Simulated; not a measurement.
## Si2H2O5 — O-17 NMR of the central transition

Cell: a Materials Project structure (computed, not necessarily an observed phase).

Space group Cc (No. 9); a = 17.0039, b = 5.7232, c = 5.2222 Å, β = 104.62°.

| site | Wyckoff | site symmetry | x | y | z |
| --- | --- | --- | --- | --- | --- |
| Si1 | 4a | 1 | 0.6579 | 0.8394 | 0.4744 |
| Si2 | 4a | 1 | 0.3432 | 0.1532 | 0.6276 |
| H5 | 4a | 1 | 0.0865 | 0.0290 | 0.2722 |
| H6 | 4a | 1 | 0.9233 | 0.9424 | 0.8236 |
| O9 | 4a | 1 | 0.2482 | 0.2272 | 0.5275 |
| O11 | 4a | 1 | 0.6444 | 0.9813 | 0.7272 |
| O12 | 4a | 1 | 0.3623 | 0.0334 | 0.9182 |
| O15 | 4a | 1 | 0.5905 | 0.6279 | 0.4292 |
| O16 | 4a | 1 | 0.4033 | 0.3796 | 0.6434 |

One atom of each set is listed; the run and its k-mesh use a cell of 18 atoms with edges of 8.97, 8.97, 5.22 Å.

All values are calculated (DFT, PBE, plane waves and PAW, scalar-relativistic, 420 eV cutoff, Γ-centred 5×5×5 k-points, Fermi–Dirac smearing 0.02 eV), not measured.

O-17 has I = 5/2 and Q = -25.58 mb (Pyykkö 2018); at 35.2 T its Larmor frequency is ν₀ = 203.3 MHz. Only the quadrupole interaction is simulated: positions count from each site's isotropic chemical shift, and J coupling is left out, as are shift anisotropy and dipolar coupling, which fast spinning averages.

(1) Simulate the second-order pattern (fast magic-angle spinning, Gaussian broadening 0.2 kHz) of site O16 (1 H at 0.98 Å, 1 Si at 1.64 Å, angle 113°; also 1 H at 2.06 Å).

Results:

(1) The calculation gives C_Q = -7.40 MHz and η = 0.77, so ν_Q = 1.11 MHz and the centre of gravity lies at -9.52 ppm (-1.94 kHz).

(offset (kHz), height): (-4.677, 0), (-4.518, 2), (-4.359, 7), (-4.201, 9), (-4.042, 13), (-3.884, 19), (-3.725, 22), (-3.566, 23), (-3.408, 24), (-3.249, 25), (-3.091, 27), (-2.932, 29), (-2.773, 32), (-2.615, 38), (-2.456, 67), (-2.297, 100), (-2.139, 88), (-1.980, 85), (-1.822, 91), (-1.663, 76), (-1.504, 61), (-1.346, 53), (-1.187, 48), (-1.029, 44), (-0.870, 40), (-0.711, 38), (-0.553, 36), (-0.394, 34), (-0.236, 32), (-0.077, 21), (0.082, 4), (0.240, 0)

The largest force is 0.3 eV/Å, so the atoms aren't at the calculated equilibrium and relaxing them would move these values.

Hardware: 1 thread of Arm Neoverse V2 (aarch64; 8 cores open to the job, memory cap 2.5 GiB, no GPU), a shared host with a load of 1.7 a core. Wall time 73 s, CPU time 69 s, peak memory 0.68 GiB.
